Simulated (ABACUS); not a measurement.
# WN2: equation of state with PBE

The system is WN2.

```
CELL_PARAMETERS angstrom
1.44500 0.83427 5.46667
-1.44500 0.83427 5.46667
0.00000 -1.66854 5.46667
ATOMIC_POSITIONS crystal
W 0.00000 0.00000 0.00000
N 0.82300 0.82300 0.82300
N 0.17700 0.17700 0.17700
```

- Program: ABACUS 3.10.1
- Task: equation of state
- Functional: PBE
- Potentials or basis: PseudoDojo NC SR 0.4.1 PBE standard
- Cutoff: 1143 eV
- Density cutoff: 4572 eV
- Basis: plane waves
- k mesh: 11 × 11 × 11
- Occupations: fermi-dirac, width 0.05 eV
- Spin: no spin polarisation
- Radial cutoff of the potentials (pseudo_rcut): 10 bohr
- SCF threshold on the density: 1e-08
- Max SCF steps: 100
- Eigensolver: dav
- Mixing: broyden
- Mixing share: 0.7
- Symmetry key: 1
- Bands: 16

- Equilibrium volume: 11.54 Å³/atom (rough: see the caveat)
- Bulk modulus at fixed shape and positions: 183 GPa (rough)

Energy against volume, from the lowest point:
```csv
volume (Å³/atom),energy (meV/atom)
12.390,0.00
12.653,20.80
12.917,45.85
13.180,74.71
13.444,106.99
13.708,142.30
13.971,180.29
```

All runs of the series together: 11 min on 4 threads of AMD EPYC 7R43 64-Core Processor (Zen 3), with other jobs on the host.

Caveat: the minimum lies near or beyond the end of the volumes run; the cell was scaled at fixed shape and fractional positions, which overstates the stiffness of a crystal with free parameters, most of all of layers and chains. Spin-orbit coupling is left out, which matters for the levels of W.
